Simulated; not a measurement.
# LaRuSi

The computed numbers are results of r²SCAN, scalar-relativistic (no spin polarisation) in a plane-wave PAW code at 500 eV, 8×8×4 k-mesh, Gaussian smearing of 0.05 eV. The datasets are the program's generated set soft_2.

```xyz
6
Lattice="4.2451 0.0000 0.0000 0.0000 4.2451 0.0000 0.0000 0.0000 7.1894" Properties=species:S:1:pos:R:3 pbc="T T T"
La    2.1226    0.0000    4.9330
La    0.0000    2.1226    2.2564
Si    2.1226    0.0000    1.1674
Si    0.0000    2.1226    6.0219
Ru    0.0000    0.0000    0.0000
Ru    2.1226    2.1226    0.0000
```

The chain of runs began from a cell as deposited in COD, expanded in volume.

Question: Which orbitals carry the states at the Fermi level, and how many states are there?

Answer: Within 0.1 eV of it: La 5d 56 %, Ru 4d 21 %, Si 3p 12 % (shares among the projected shells). The density of states at the Fermi level is about 4.6 states/eV per cell, averaged over 0.3 eV.

Density of states (tetrahedra, averaged over 0.5 eV; states/eV per cell of 6 atoms; energy in eV from the Fermi level; projections on Löwdin-orthogonalised atomic orbitals, summed over sites):

```csv
E,total,La 4f,Ru 4d,La 5d,Si 3p,La 6s
-5.10,1.8,0.0,0.7,0.2,0.6,0.0
-4.60,3.1,0.0,1.4,0.3,0.9,0.1
-4.10,4.8,0.0,2.3,0.4,1.4,0.3
-3.60,7.0,0.1,3.9,0.7,1.8,0.1
-3.10,5.5,0.0,3.2,0.5,1.4,0.1
-2.60,5.0,0.1,2.7,0.5,1.2,0.3
-2.10,5.4,0.1,3.7,0.6,0.7,0.2
-1.60,5.3,0.1,3.8,0.7,0.5,0.0
-1.10,7.7,0.1,4.6,1.3,1.1,0.1
-0.60,3.2,0.1,1.3,1.1,0.4,0.1
-0.10,4.6,0.2,1.0,2.4,0.6,0.2
0.40,2.2,0.1,0.3,1.2,0.3,0.1
0.90,5.4,0.6,0.9,2.8,0.5,0.2
1.40,4.4,0.9,1.3,1.5,0.4,0.1
1.90,7.0,2.4,2.1,1.4,0.8,0.1
2.40,20.3,17.3,0.8,1.3,0.4,0.1
2.90,33.5,29.8,0.8,2.1,0.3,0.1
3.40,4.4,1.7,0.4,1.9,0.2,0.0
3.90,4.4,0.7,0.3,2.7,0.3,0.1
```

These numbers lack spin–orbit coupling.

Time and hardware: the r2SCAN single point behind this (6 atoms in its input) needed 46 s (wall time) on 4 threads of Arm Neoverse V2, with a peak memory of 1.1 GiB. Launch command: `dft run input.yaml --threads 4 --pin off --max-ram 8192MiB --backend cpu --events-out ev --progress --plain --runs-dir out`. The host was shared, and the program was a development build.
